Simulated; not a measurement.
# CaSi2: energy and pressure over a range of volumes

The task here is to estimate one member of a computed series from the others.

Program: an electronic-structure code. Level of theory: DFT LDA, scalar-relativistic. These are calculated values, not measurements.

## The starting structure

Symmetry: P-3m1, No. 164, trigonal system. The conventional cell has a = 3.850 Å, b = 3.850 Å, c = 5.200 Å, α = 90.00°, β = 90.00°, γ = 120.00°. Around Ca (site symmetry -3m) lie 6 Si at 3.04 Å. Si (site symmetry 3m) has 3 Si at 2.45 Å and 3 Ca at 3.04 Å as nearest neighbours.

Structure file:

```
CELL_PARAMETERS angstrom
3.85000 0.00000 0.00000
-1.92500 3.33420 0.00000
0.00000 0.00000 5.20000
ATOMIC_POSITIONS crystal
Ca 0.00000 0.00000 0.00000
Si 0.33333 0.66667 0.40000
Si 0.66667 0.33333 0.60000
```

Atoms are numbered in the order of the input: Ca1, Si2, Si3.

Set-up of the first run:

Contents of input.yaml:

```yaml
crystal:
  lattice:
    - [3.7714074498, 0.0, 0.0]
    - [-1.8857037249, 3.2661346596, 0.0]
    - [0.0, 0.0, 5.0938477653]
  atoms:
    - { symbol: Ca, position: [0.0, 0.0, 0.0] }
    - { symbol: Si, position: [0.3333333333, 0.6666666667, 0.4] }
    - { symbol: Si, position: [0.6666666667, 0.3333333333, 0.6] }
kpoints:
  mp_grid: { grid: [11, 11, 7] }
  band_path:
    path:
      - [0.0, 0.0, 0.0]
      - [0.5, 0.0, 0.0]
      - [0.3333333333, 0.3333333333, 0.0]
      - [0.0, 0.0, 0.0]
      - [0.0, 0.0, 0.5]
      - [0.5, 0.0, 0.5]
      - [0.3333333333, 0.3333333333, 0.5]
      - [0.0, 0.0, 0.5]
      - [0.5, 0.0, 0.5]
    npoints: 5
scf:
  occupations: { method: fermi_dirac, width: 0.08 }
hamiltonian:
  xc: lda
  pseudopotentials: { kind: all_electron, lapw: { basis_error: 0.0005 } }
output:
  forces: true
  stress: true
  eigenvalues: true
```

Command:

```sh
$ dft run input.yaml --threads 1 --pin off --max-ram 4096MiB --backend cpu --events-out ev --progress --plain --runs-dir out
```

Among the steps run: Volume × 0.94, LAPW; Volume × 0.94, PAW; Volume × 0.94, crystal datasets; Volume × 0.98, LAPW; Volume × 0.98, PAW; Volume × 0.98, crystal datasets; Volume × 1.01, LAPW; Volume × 1.01, PAW; Volume × 1.01, crystal datasets; Volume × 1.04, LAPW; Volume × 1.04, PAW; Volume × 1.04, crystal datasets.

One of the session's tables, all rows but one given; the rest of the session is left out.

It belongs to the step «Fits». 

```
          method  volume (Å³/atom)  pressure (GPa)  largest force (eV/Å)
            LAPW            20.915           -1.13                 0.761
            LAPW            21.805               ?                     ?
            LAPW            22.473           -5.24                 0.842
            LAPW            23.140           -6.56                 0.864
             PAW            20.915           -1.10                 0.758
             PAW            21.805           -3.65                 0.810
             PAW            22.473           -5.22                 0.839
             PAW            23.140           -6.55                 0.862
crystal datasets            20.915           -1.13                 0.761
crystal datasets            21.805           -3.67                 0.812
crystal datasets            22.473           -5.24                 0.842
crystal datasets            23.140           -6.56                 0.864
```

**Question.** Estimate the row for LAPW, 21.805.

As computed: pressure (GPa): -3.67; largest force (eV/Å): 0.813.

Caveats from the session: Warnings in the runs' records: crystal datasets made.

Timing: 12 timed runs behind this (inputs of 3 atoms) took 6.4 to 40 s of wall time each (median 11 s), on one thread of Arm Neoverse V1. The hosts were shared, and the program was a development build.
